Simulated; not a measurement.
Relax this structure to zero stress and force, keeping its symmetry:

```yaml
crystal:
  lattice:
    - [3.38030, 0.00000, 0.00000]
    - [-1.69015, 2.92743, 0.00000]
    - [0.00000, 0.00000, 6.13810]
  atoms:
    - { symbol: Li, position: [0.00000, 0.00000, 0.50000] }
    - { symbol: V, position: [0.00000, 0.00000, 0.00000] }
    - { symbol: S, position: [0.33333, 0.66667, 0.23500] }
    - { symbol: S, position: [0.66667, 0.33333, 0.76500] }
```

Computed with DFT PBE, scalar-relativistic, plane waves, PAW.

Cutoff 420 eV; k points 15×15×8 on the computed 4-atom cell (Γ-centred); Gaussian smearing, width 0.10 eV; collinear spin from starting moments 0 1.5 0 0 μB.

**Question.** What does it relax to?

**Answer.** The volume goes up by 0.66 Å³/atom to 15.85 Å³/atom, and the energy falls by 11.6 meV/atom. The cell ends with a moment of 2.00 μB (only this magnetic start was tried). Final structure:
```cif
data_structure
_symmetry_space_group_name_H-M 'P 1'
_symmetry_Int_Tables_number 1
_cell_length_a 3.4787
_cell_length_b 3.4787
_cell_length_c 6.0479
_cell_angle_alpha 90.000
_cell_angle_beta 90.000
_cell_angle_gamma 120.000
_cell_volume 63.38
loop_
_atom_site_label
_atom_site_type_symbol
_atom_site_fract_x
_atom_site_fract_y
_atom_site_fract_z
_atom_site_occupancy
Li1 Li 0.00000 0.00000 0.50000 1
V1 V 0.00000 0.00000 0.00000 1
S1 S 0.33333 0.66667 0.22969 1
S2 S 0.66667 0.33333 0.77031 1
```

The cell holds one magnetic atom, so it can only be ferromagnetic; an antiferromagnetic order may lie lower.

Cost: 1 run of about 2.6 core-minutes, on Arm Neoverse V2 (shared hosts).